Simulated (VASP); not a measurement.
Set up this calculation in VASP 6.6.1, as the native input.

- Task: single point
- Functional: PBE
- Potentials or basis: VASP PAW PBE potentials, release 64 (Co, W_sv)
- Cutoff: 520 eV
- k mesh: 5 × 5 × 5
- Occupations: fermi-dirac, width 0.1 eV
- Spin: collinear spin, typed start
- Starting moments: [3.0, 3.0, 3.0, 3.0, 3.0, 3.0, 1.0, 1.0] μB
- Dipole correction: no
- Further INCAR settings: ALGO = Normal; EDIFF = 1e-06; NBANDS = 55

The structure of Co3W lies in POSCAR:

```
Co3W
1.0
    5.1199999700      0.0000000000      0.0000000000
   -2.5599999900      4.4340500400      0.0000000000
    0.0000000000      0.0000000000      4.1200000000
Co W
6 2
Direct
    0.8330000000      0.6660000000      0.2500000000
    0.1670000000      0.8330000000      0.7500000000
    0.3340000000      0.1670000000      0.2500000000
    0.1670000000      0.3340000000      0.7500000000
    0.8330000000      0.1670000000      0.2500000000
    0.6660000000      0.8330000000      0.7500000000
    0.3333333300      0.6666666700      0.2500000000
    0.6666666700      0.3333333300      0.7500000000
```

The input as run:

INCAR

```
PREC = Accurate
ENCUT = 520
EDIFF = 1E-6
ISMEAR = -1
SIGMA = 0.1
LREAL = F
LASPH = T
NELM = 150
ALGO = Normal
ISIF = 2
LWAVE = F
LCHARG = T
ISPIN = 2
MAGMOM = 3 3 3 3 3 3 1 1
LORBIT = 11
LMAXMIX = 4
GGA = PE
LELF = T
LVHAR = T
NBANDS = 55
```

KPOINTS

```
regular mesh
0
Gamma
  5 5 5
```

Potentials or basis: VASP PAW PBE potentials, release 64 (Co, W_sv).

Launch:

```bash
$ cat potpaw_PBE.64/Co/POTCAR potpaw_PBE.64/W_sv/POTCAR > POTCAR
$ mpirun -np 1 vasp_std > vasp.out
```

Results of the run:

```
Pressure                                              : -2.1 GPa
Largest force                                         : 0.759 eV/Å
Band gap on the k mesh                                : none (metal or under the smearing width)
Net moment                                            : 1.35 μB per cell
Site moments                                          : Co +0.28; W -0.12 μB
Valence electrons inside the program's atomic spheres : Co 8.43; W 12.03
```

It took 110 s on 1 thread of Intel(R) Xeon(R) 6975P-C (Granite Rapids) (shared host), peak memory 0.31 GiB.
